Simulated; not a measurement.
AlH3 with oxygen replacing H, one structure, two calculations

Cell: a supercell of AlH3 (space group Pnnm) built from a Materials Project structure (computed, not necessarily an observed phase), with the ions relaxed around the defect (PBE).

```xyz
48
Lattice="0.0000 7.3404 5.7477 5.3791 0.0000 5.7477 5.3791 7.3404 0.0000" Properties=species:S:1:pos:R:3 pbc="T T T"
Al    9.2327    6.7290    5.6957
Al    3.8112    6.7216    5.7911
Al    1.5116    7.9908    5.7591
Al    6.9369    7.9593    5.8026
Al    1.1420    4.3063    2.8783
Al    6.4948   11.6498    8.6322
Al    2.5366    0.0588    2.8359
Al    2.7951    7.3349    2.8983
Al    4.2286    2.9984    2.8942
Al    9.6378   10.3862    8.6298
Al    5.3890    3.6543    5.7307
Al    5.3699   11.0141    5.7625
O     1.4076    0.7420    1.7266
H     7.0729    8.0212    7.5054
H     3.2463    8.3519    5.6527
H     8.6200    8.3746    5.7290
H     1.8180    5.8672    2.8168
H     7.1076   13.1801    8.6571
H     3.8800    6.7794    1.6860
H     3.7390    6.7052    7.5014
H     6.2769    2.2293    5.4381
H     6.3262    9.5669    5.7668
H     5.9202   10.0270    2.9535
H     5.9179    9.9872    8.6595
H     6.5063    4.2263    6.9012
H     6.4735   11.6247    6.9108
H     4.8080    4.6709    2.8366
H     4.8415    4.7262    8.5994
H     3.7147    1.4032    3.0018
H     9.1036    8.7939    8.6639
H     0.0110   -0.0646   -0.3819
H     5.3824    7.3411    5.9247
H     7.5566    6.3188    5.8518
H     2.1718    6.2922    5.6438
H     4.4064   12.4544    5.8033
H     4.4704    5.1332    5.8079
H     4.2842   10.3393    6.9162
H     4.3188    3.0099    6.9107
H     6.4501   11.6907    4.6054
H     6.4542    4.3633    4.5952
H     3.8954    6.6858    4.0379
H     8.9952   13.9980    9.7488
H     4.2166    3.1288    4.6049
H     4.2601   10.4300    4.6059
H     6.9043    7.9138    4.1405
H     7.0637    7.9461    9.7561
H     2.6773    3.6314    2.8892
H     8.0542   10.9646    8.6158
```

Atom numbers follow the list; atoms alike are taken as one site, whose name carries the number of the first.

First run. Method: Kohn–Sham DFT, PBE, plane waves and PAW, scalar-relativistic, 420 eV cutoff, Γ-centred 3×3×3 k-points, Fermi–Dirac smearing 0.01 eV, cell charge -1.

```tsv
site	atom	V_zz (10²¹ V/m²)	η
Al1	1	-1.01	0.36
Al2	2	-0.83	0.91
Al3	3	-3.48	0.23
Al4	4	0.78	0.29
Al5	5	0.94	0.83
Al6	6	-1.12	0.34
Al7	7	-4.14	0.35
Al8	8	1.41	0.59
Al9	9	0.77	0.78
Al10	10	-1.05	0.61
Al12	12	0.68	0.75
O	13	3.52	0.65
H23	23	0.66	0.99
H24	24	-0.60	0.83
```

Second run. The same atoms and settings, except that the functional is r2SCAN and the cutoff is 500 eV.

**Question.** Given the first result, estimate the second.

**Answer.** 

```json
{"site": "Al1", "atom": "1", "V_zz": "-1.04", "η": "0.35", "change of V_zz": "-0.03"}
{"site": "Al2", "atom": "2", "V_zz": "-0.87", "η": "0.79", "change of V_zz": "-0.04"}
{"site": "Al3", "atom": "3", "V_zz": "-3.50", "η": "0.26", "change of V_zz": "-0.02"}
{"site": "Al4", "atom": "4", "V_zz": "0.83", "η": "0.28", "change of V_zz": "+0.05"}
{"site": "Al5", "atom": "5", "V_zz": "0.92", "η": "0.98", "change of V_zz": "-0.02"}
{"site": "Al6", "atom": "6", "V_zz": "-1.15", "η": "0.28", "change of V_zz": "-0.03"}
{"site": "Al7", "atom": "7", "V_zz": "-4.15", "η": "0.35", "change of V_zz": "-0.01"}
{"site": "Al8", "atom": "8", "V_zz": "1.44", "η": "0.59", "change of V_zz": "+0.03"}
{"site": "Al9", "atom": "9", "V_zz": "0.76", "η": "0.93", "change of V_zz": "-0.01"}
{"site": "Al10", "atom": "10", "V_zz": "-1.08", "η": "0.53", "change of V_zz": "-0.03"}
{"site": "Al12", "atom": "12", "V_zz": "0.72", "η": "0.71", "change of V_zz": "+0.04"}
{"site": "O", "atom": "13", "V_zz": "3.38", "η": "0.59", "change of V_zz": "-0.14"}
{"site": "H23", "atom": "23", "V_zz": "0.68", "η": "0.91", "change of V_zz": "+0.02"}
{"site": "H24", "atom": "24", "V_zz": "-0.60", "η": "0.91", "change of V_zz": "0.00"}
```

The largest change of V_zz is on O, from 3.52 to 3.38. In per cent, |V_zz| changes by -2 to +6 on Al, -4 on O, -1 to +3 on H (all sites that start above 0.5). Where |V_zz| stays above 0.1, η moves most on Al5, from 0.83 to 0.98. The table leaves out 34 of the 48 sites, with |V_zz| up to 1.75; their tensors move by 0.04 at most along any direction. The statements above cover all sites.

The defect repeats with the cell of 48 atoms, so it feels its images: sites between two images don't show the values beside a lone defect, and zeros or small values of η there can come from the images' arrangement. Al and H carry a gradient in the pure host already, so the values there aren't the defect's effect alone. A uniform background compensates the cell's charge.
For the second run: With these PAW files V_zz is typically within 2 to 3 % of all-electron values, but misses above 10 % occur on Al.

Run times: of two timed runs behind this (inputs of 48 atoms), the shorter needed 6.4 min of wall time and the longer 13 min, on one thread of Intel Xeon at 2.5 GHz (Skylake/Cascade Lake). Launch command: `dft run input.yaml --threads 1 --pin off --max-ram 3072MiB --backend cpu --events-out ev --progress --plain --runs-dir out`. The machines were shared, and the program was a development build.
